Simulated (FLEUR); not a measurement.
# RbAu (Pm-3m) in FLEUR: further runs

The runs below take RbAu through equation of state, with LDA.

Program: FLEUR MaX-R8.1 (later development tree). These are calculated values, not measurements. Logs are shortened: lines on timing, memory, paths and dates and some standing lists are left out, and cuts for length are marked.

**1. The structure**

It takes space group Pm-3m (No. 221, cubic). The conventional cell has a = 4.098 Å, b = 4.098 Å, c = 4.098 Å, α = 90.00°, β = 90.00°, γ = 90.00°. Au (site symmetry m-3m) has 8 Rb at 3.55 Å as nearest neighbours. Rb (site symmetry m-3m) has 8 Au at 3.55 Å as nearest neighbours.

**2. Equation of state, LDA, 32.35 Å³/atom (volume scaled by 0.94)**

File inp.xml:

```xml
<?xml version="1.0" encoding="UTF-8" standalone="no"?>
<fleurInput fleurInputVersion="0.39">
   <comment>
      RbAu                                                                                                
   </comment>
   <calculationSetup>
      <cutoffs Kmax="4.1" Gmax="12.7" GmaxXC="12.7" numbands="0"/>
      <scfLoop itmax="60" minDistance="0.00001" maxIterBroyd="15" imix="Anderson" alpha="0.05" precondParam="0.0" spinf="2.0" sdNocoIR="T"/>
      <coreElectrons ctail="T" frcor="F" kcrel="0" coretail_lmax="0"/>
      <xcFunctional name="vwn" relativisticCorrections="F"/>
      <magnetism jspins="1"/>
      <soc l_soc="F" theta="0.0" phi="0.0" spav="F"/>
      <expertModes spex="0" secvar="F"/>
      <geometryOptimization l_f="F" forcealpha="1.0" forcemix="BFGS" epsdisp="0.00001" epsforce="0.00001"/>
      <ldaU l_linMix="F" mixParam="0.05" spinf="1.0"/>
   </calculationSetup>
   <cell>
      <bzIntegration valenceElectrons="28.0" mode="hist" fermiSmearingEnergy="0.00183747">
         <kPointListSelection listName="default-1"/>
         <!-- k-points included here -->
         <xi:include xmlns:xi="http://www.w3.org/2001/XInclude" href="kpts.xml"> </xi:include>
      </bzIntegration>
      <!-- symmetry operations included here -->
      <xi:include xmlns:xi="http://www.w3.org/2001/XInclude" href="sym.xml"> </xi:include>
      <bulkLattice scale="0.9795861087">
         <bravaisMatrix>
            <row-1>    7.7440976586107997     0.0000000000000000     0.0000000000000000</row-1>
            <row-2>    0.0000000000000000     7.7440976586107997     0.0000000000000000</row-2>
            <row-3>    0.0000000000000000     0.0000000000000000     7.7440976586107997</row-3>
         </bravaisMatrix>
      </bulkLattice>
   </cell>
   <atomSpecies>
      <species name="Gold (Au)" element="Au" atomicNumber="79">
         <mtSphere radius="2.66" gridPoints="879" logIncrement="0.015"/>
         <atomicCutoffs lmax="10" lnonsphr="10"/>
         <electronConfig flipSpins="F">
            <coreConfig>(1s1/2) (2s1/2) (2p1/2) (2p3/2) (3s1/2) (3p1/2) (3p3/2) (4s1/2) (3d3/2) (3d5/2) (4p1/2) (4p3/2) (4d3/2) (4d5/2) (4f5/2) (4f7/2)</coreConfig>
            <valenceConfig>(5s1/2) (5p1/2) (5p3/2) (6s1/2) (5d3/2) (5d5/2)</valenceConfig>
            <stateOccupation state="(6s1/2)" spinUp="0.500000" spinDown="0.500000"/>
         </electronConfig>
         <energyParameters s="6" p="6" d="5" f="5"/>
         <lo type="SCLO" l="0" n="5" eDeriv="0"/>
         <lo type="SCLO" l="1" n="5" eDeriv="0"/>
         <lo type="SCLO" l="1" n="5" eDeriv="1"/>
         <lo type="SCLO" l="2" n="5" eDeriv="2"/>
         <lo type="SCLO" l="3" n="5" eDeriv="2"/>
      </species>
      <species name="Rubidium (Rb)" element="Rb" atomicNumber="37">
         <mtSphere radius="2.66" gridPoints="879" logIncrement="0.014"/>
         <atomicCutoffs lmax="10" lnonsphr="10"/>
         <electronConfig flipSpins="F">
            <coreConfig>(1s1/2) (2s1/2) (2p1/2) (2p3/2) (3s1/2) (3p1/2) (3p3/2) (3d3/2) (3d5/2)</coreConfig>
            <valenceConfig>(4s1/2) (4p1/2) (4p3/2) (5s1/2)</valenceConfig>
            <stateOccupation state="(5s1/2)" spinUp="0.500000" spinDown="0.500000"/>
         </electronConfig>
         <energyParameters s="5" p="4" d="4" f="4"/>
         <lo type="SCLO" l="0" n="4" eDeriv="0"/>
         <lo type="HELO" l="1" n="5" eDeriv="0"/>
         <lo type="HELO" l="1" n="5" eDeriv="1"/>
         <lo type="SCLO" l="2" n="4" eDeriv="2"/>
         <lo type="SCLO" l="3" n="4" eDeriv="2"/>
      </species>
   </atomSpecies>
   <atomGroups>
      <atomGroup species="Gold (Au)">
         <relPos label="                   1">.0000000000 .0000000000 .0000000000</relPos>
         <force calculate="T" relaxXYZ="TTT"/>
      </atomGroup>
      <atomGroup species="Rubidium (Rb)">
         <relPos label="                   2">1.000/2.000 1.000/2.000 1.000/2.000</relPos>
         <force calculate="T" relaxXYZ="TTT"/>
      </atomGroup>
   </atomGroups>
   <output dos="F" band="F" slice="F">
      <checks vchk="F" cdinf="F"/>
      <bandDOS minEnergy="-.5*Htr" maxEnergy="0.5*Htr" sigma="0.015" storeEVData="T"/>
      <vacuumDOS vacdos="F" integ="F" star="F" nstars="0" locx1="0.0" locy1="0.0" locx2="0.0" locy2="0.0" nstm="0" tworkf="0.0"/>
      <unfoldingBand unfoldBand="F" supercellX="1" supercellY="1" supercellZ="1"/>
      <plotting iplot="0" polar="F">
         <plot TwoD="T" vec1="  1.0  0.0  0.0" vec2="  0.0  1.0  0.0" vec3="  0.0  0.0  1.0" zero="  0.0  0.0  0.0" file="plot"/>
      </plotting>
      <chargeDensitySlicing numkpt="0" minEigenval="0.0" maxEigenval="0.0" nnne="0" pallst="F"/>
      <specialOutput eonly="F"/>
      <moessbauerParams electricFieldGradient="T" isomerShift="T" coreHyperfine="T" valenceHyperfine="T"/>
      <magneticCircularDichroism mcd="F" energyLo="-10.0" energyUp="0.0"/>
   </output>
  <!-- We include the file relax.xml here to enable relaxations (see documentation) -->
  <xi:include xmlns:xi="http://www.w3.org/2001/XInclude" href="relax.xml"> <xi:fallback/> </xi:include>
</fleurInput>
```

Potentials or basis: all-electron, FLAPW.

Run with:

```bash
inpgen -f crystal.txt -profile fastHighL
# inp.xml edited to the form shown
fleur_MPI
```

What it wrote:

```text
Welcome to FLEUR        (www.flapw.de)
      MaX-Release 8.1          (www.max-centre.eu)

 ========== k-point set info ==========
 Selected k-point list: default-1
 k-point list type: mesh
 7 x 7 x 7
 Number of k points: 20

 ------------Calculation Setup---------------------------
 Number of MPI-tasks      :            1
 Number of PE/node        :            1
 Number of OMP-threads    :            1
 Most efficient MPI parallelization for:
           1           2           4           5          10          20
 Additional eigenvalue parallelization possible
 Number of basis functions:          587
 Approximate size of matrices (H+S) per k-point:         0.005 GB
 --------------------------------------------------------
 Iteration:     1   Distance:       6.45048981 me/bohr^3
 Iteration:     2   Distance:       5.90954004 me/bohr^3
 Iteration:     3   Distance:       2.65929683 me/bohr^3
 Iteration:     4   Distance:       0.53130176 me/bohr^3
 Iteration:     5   Distance:       0.43229166 me/bohr^3
 Iteration:     6   Distance:       0.17626021 me/bohr^3
 Iteration:     7   Distance:       0.09067572 me/bohr^3
 Iteration:     8   Distance:       0.02486682 me/bohr^3
 Iteration:     9   Distance:       0.00316760 me/bohr^3
 Iteration:    10   Distance:       0.00213960 me/bohr^3
 Iteration:    11   Distance:       0.00306754 me/bohr^3
 Iteration:    12   Distance:       0.00032330 me/bohr^3
 Iteration:    13   Distance:       0.00012303 me/bohr^3
 Iteration:    14   Distance:       0.00004628 me/bohr^3
 Iteration:    15   Distance:       0.00000144 me/bohr^3

 ********************************************************************
 Run finished successfully
 Stop message:
   all done
 ********************************************************************
```

out.xml (last iteration):

```text
<iteration numberForCurrentRun="   15" overallNumber="   15">
         <energyParameters units="Htr">
            <atomicEP atomType="1" spin="1" branch="6s" branchLowest="-3.66" branchHighest="1.00" value="0.0711811510"/>
            <atomicEP atomType="1" spin="1" branch="6p" branchLowest="-1.86" branchHighest="1.82" value="0.2650765204"/>
            <atomicEP atomType="1" spin="1" branch="5d" branchLowest="-11.62" branchHighest="0.22" value="0.0877350206"/>
            <atomicEP atomType="1" spin="1" branch="5f" branchLowest="-2.67" branchHighest="2.14" value="0.5678746789"/>
            <loAtomicEP atomType="1" spin="1" branch="5s" branchLowest="-26.41" branchHighest="-3.66" value="-3.6630476447"/>
            <loAtomicEP atomType="1" spin="1" branch="5p" branchLowest="-19.68" branchHighest="-1.86" value="-1.9176946590"/>
            <loAtomicEP atomType="1" spin="1" branch="5p" branchLowest="-19.68" branchHighest="-1.86" value="-1.9176946590"/>
            <loAtomicEP atomType="1" spin="1" branch="5d" branchLowest="-11.62" branchHighest="0.22" value="0.0694033391"/>
            <loAtomicEP atomType="1" spin="1" branch="5f" branchLowest="-2.67" branchHighest="2.14" value="0.5678660778"/>
            <atomicEP atomType="2" spin="1" branch="5s" branchLowest="-0.71" branchHighest="2.56" value="0.2282658395"/>
            <atomicEP atomType="2" spin="1" branch="4p" branchLowest="-7.88" branchHighest="-0.02" value="-0.2253734512"/>
            <atomicEP atomType="2" spin="1" branch="4d" branchLowest="-3.47" branchHighest="1.10" value="0.3418531056"/>
            <atomicEP atomType="2" spin="1" branch="4f" branchLowest="-9.99" branchHighest="2.19" value="0.5422304495"/>
            <loAtomicEP atomType="2" spin="1" branch="4s" branchLowest="-10.55" branchHighest="-0.71" value="-0.8143933286"/>
            <heloAtomicEP atomType="2" spin="1" branch="5p" branchLowest="2.09" branchHighest="2.09" value="2.0882057676"/>
            <heloAtomicEP atomType="2" spin="1" branch="5p" branchLowest="2.09" branchHighest="2.09" value="2.0882057676"/>
            <loAtomicEP atomType="2" spin="1" branch="4d" branchLowest="-3.47" branchHighest="1.10" value="0.3416193954"/>
            <loAtomicEP atomType="2" spin="1" branch="4f" branchLowest="-9.99" branchHighest="2.19" value="0.5422323033"/>
         </energyParameters>
         <eigenvalues>
            <eigenvaluesAt spin="1" ikpt="1" k_x="0.00000000" k_y="0.00000000" k_z="0.00000000">
                      -3.6630426125       -1.8714023958       -1.8714023958       -1.8714023958       -0.8148760547
                      -0.2252401403       -0.2252401403       -0.2252401403        0.0166778306        0.0535203335
                       0.0535203335        0.0750223026        0.0750223026        0.0750223026        0.3415285201
                       0.3415285201        0.4104208677        0.4104208677        0.4104208677        0.5058171422
                       0.5058171422        0.5058171422
            </eigenvaluesAt>
            <eigenvaluesAt spin="1" ikpt="2" k_x="0.00000000" k_y="0.00000000" k_z="0.14285714">
                      -3.6630425494       -1.8714107016       -1.8714018167       -1.8714018167       -0.8146681845
                      -0.2294743346       -0.2250194667       -0.2250194667        0.0268938257        0.0543521665
[... 73 lines left out ...]
               <shell n="4" l="2" isomerShift="0.00058"/>
               <shell n="4" l="3" isomerShift="0.00000"/>
            </coreIsomerShift>
            <coreIsomerShift atomType="2" isTotal="55005.26784">
               <shell n="1" l="0" isomerShift="48921.20924"/>
               <shell n="2" l="0" isomerShift="5153.29134"/>
               <shell n="2" l="1" isomerShift="62.84662"/>
               <shell n="3" l="0" isomerShift="857.14684"/>
               <shell n="3" l="1" isomerShift="10.77380"/>
               <shell n="3" l="2" isomerShift="0.00000"/>
            </coreIsomerShift>
            <isomerShift atomType="1" nucleusRadius="0.0001374" averageDensity="2309560.23617"/>
            <isomerShift atomType="2" nucleusRadius="0.0001041" averageDensity="55119.87156"/>
            <electricFieldGradient atomType="1" VXX="0.00000" VYY="0.00000" VZZ="0.00000" asymParam="0.00000">
            </electricFieldGradient>
            <electricFieldGradient atomType="2" VXX="0.00000" VYY="0.00000" VZZ="0.00000" asymParam="0.00000">
            </electricFieldGradient>
         </moessbauerParams>
         <totalEnergy                                    value="   -22015.4050740295" units="Htr">
            <sumOfEigenvalues                            value="   -13460.5079955631">
               <coreElectrons value="-13439.8103829340"/>
               <valenceElectrons value="-20.6976126291"/>
            </sumOfEigenvalues>
            <densityCoulombPotentialIntegral value="-37792.8490450921"/>
            <densityEffectivePotentialIntegral value="-38392.9698444918"/>
            <chargeDenXCDenIntegral value="-452.2291995698"/>
            <FockExchangeEnergyValence value="0.0000000000"/>
            <FockExchangeEnergyCore value="0.0000000000"/>
            <atomTypeDependentContributions atomType="1">
               <electronNucleiInteractionDifferentMTs value="23968.3891966359"/>
               <MadelungTerm value="-27.2106345193"/>
            </atomTypeDependentContributions>
            <atomTypeDependentContributions atomType="2">
               <electronNucleiInteractionDifferentMTs value="3589.9993512820"/>
               <MadelungTerm value="-13.6140184051"/>
            </atomTypeDependentContributions>
            <tkbTimesEntropy value="0.0000000000"/>
            <freeEnergy value="-22015.4050740295"/>
            <extrapolationTo0K value="-22015.4050740295"/>
         </totalEnergy>
         <densityConvergence units="me/bohr^3">
            <chargeDensity spin="1" distance="0.0000014382"/>
         </densityConvergence>
      </iteration>
```

It took 42 s on 1 thread of Arm Neoverse V1, shared host; peak memory 0.06 GiB.

Results:

* Free energy: -599069.6908 eV
* Band gap on the k mesh: 1.01 eV, indirect (least direct gap 2.24 eV)
* Valence electrons inside the program's atomic spheres: Au 17.81; Rb 7.49 (radii Au 2.66, Rb 2.66 bohr)

Caveat: spin-orbit coupling is left out, which moves the levels of the heavy elements; an odd mesh through Γ misses points on the zone boundary, where band edges often lie.

**3. Equation of state, LDA, 33.03 Å³/atom (volume scaled by 0.96)**

Changes to inp.xml since step 2:

```diff
@@ -24,3 +24,3 @@
       <xi:include xmlns:xi="http://www.w3.org/2001/XInclude" href="sym.xml"> </xi:include>
-      <bulkLattice scale="0.9795861087">
+      <bulkLattice scale="0.9864848297">
          <bravaisMatrix>
```

Potentials or basis: all-electron, FLAPW.

Run with:

```bash
inpgen -f crystal.txt -profile fastHighL
# inp.xml edited to the form shown
fleur_MPI
```

It took 47 s on 1 thread of Arm Neoverse V1, shared host; peak memory 0.07 GiB.

Results (log left out):

```
Free energy                                           : -599069.6760 eV
Band gap on the k mesh                                : 1.02 eV, indirect (least direct gap 2.27 eV)
Valence electrons inside the program's atomic spheres : Au 17.81; Rb 7.48 (radii Au 2.66, Rb 2.66 bohr)
```

Caveat: spin-orbit coupling is left out, which moves the levels of the heavy elements; an odd mesh through Γ misses points on the zone boundary, where band edges often lie.

**4. Equation of state, LDA, 34.41 Å³/atom**

Changes to inp.xml since step 3:

```diff
@@ -24,3 +24,3 @@
       <xi:include xmlns:xi="http://www.w3.org/2001/XInclude" href="sym.xml"> </xi:include>
-      <bulkLattice scale="0.9864848297">
+      <bulkLattice scale="1.0000000000">
          <bravaisMatrix>
```

Run with:

```bash
inpgen -f crystal.txt -profile fastHighL
# inp.xml edited to the form shown
fleur_MPI
```

It took 47 s on 1 thread of Arm Neoverse V1, shared host; peak memory 0.07 GiB.

The run converged. Its results:

| Property | Result |
| --- | --- |
| Free energy | -599069.6398 eV |
| Band gap on the k mesh | 1.04 eV, indirect (least direct gap 2.30 eV) |
| Valence electrons inside the program's atomic spheres | Au 17.80; Rb 7.48 (radii Au 2.66, Rb 2.66 bohr) |

Caveat: spin-orbit coupling is left out, which moves the levels of the heavy elements; an odd mesh through Γ misses points on the zone boundary, where band edges often lie.

**5. Equation of state, LDA, 35.79 Å³/atom (volume scaled by 1.04)**

Changes to inp.xml since step 4:

```diff
@@ -24,3 +24,3 @@
       <xi:include xmlns:xi="http://www.w3.org/2001/XInclude" href="sym.xml"> </xi:include>
-      <bulkLattice scale="1.0000000000">
+      <bulkLattice scale="1.0131594038">
          <bravaisMatrix>
```

Run with:

```bash
inpgen -f crystal.txt -profile fastHighL
# inp.xml edited to the form shown
fleur_MPI
```

Wall time 51 s (1 thread of Arm Neoverse V1, shared host); peak memory 0.07 GiB.

Results (log left out):

- Free energy: -599069.5970 eV
- Band gap on the k mesh: 1.06 eV, indirect (least direct gap 2.30 eV)
- Valence electrons inside the program's atomic spheres: Au 17.79; Rb 7.47 (radii Au 2.66, Rb 2.66 bohr)

Caveat: spin-orbit coupling is left out, which moves the levels of the heavy elements; an odd mesh through Γ misses points on the zone boundary, where band edges often lie.

**6. Equation of state, LDA, 36.47 Å³/atom (volume scaled by 1.06)**

Changes to inp.xml since step 5:

```diff
@@ -24,3 +24,3 @@
       <xi:include xmlns:xi="http://www.w3.org/2001/XInclude" href="sym.xml"> </xi:include>
-      <bulkLattice scale="1.0131594038">
+      <bulkLattice scale="1.0196128224">
          <bravaisMatrix>
```

Potentials or basis: all-electron, FLAPW.

Run with:

```bash
inpgen -f crystal.txt -profile fastHighL
# inp.xml edited to the form shown
fleur_MPI
```

Run time: 52 s. Hardware: 1 thread of Arm Neoverse V1, shared host; peak memory 0.07 GiB.

It converged, with:

* Free energy: -599069.5737 eV
* Band gap on the k mesh: 1.08 eV, indirect (least direct gap 2.31 eV)
* Valence electrons inside the program's atomic spheres: Au 17.79; Rb 7.47 (radii Au 2.66, Rb 2.66 bohr)

Caveat: spin-orbit coupling is left out, which moves the levels of the heavy elements; an odd mesh through Γ misses points on the zone boundary, where band edges often lie.

**7. Equation of state, LDA**

This step only gathers the single runs of the series.

What came out:

```
Equilibrium volume : 29.63 Å³/atom (rough: see the caveat)
Bulk modulus       : 23 GPa (rough)
```

Energy against volume, from the lowest point:
```
volume (Å³/atom)  energy (meV/atom)
          32.345               0.00
          33.034               7.43
          34.410              25.49
          35.786              46.89
          36.475              58.56
```

Caveat: the minimum lies near or beyond the end of the volumes run.
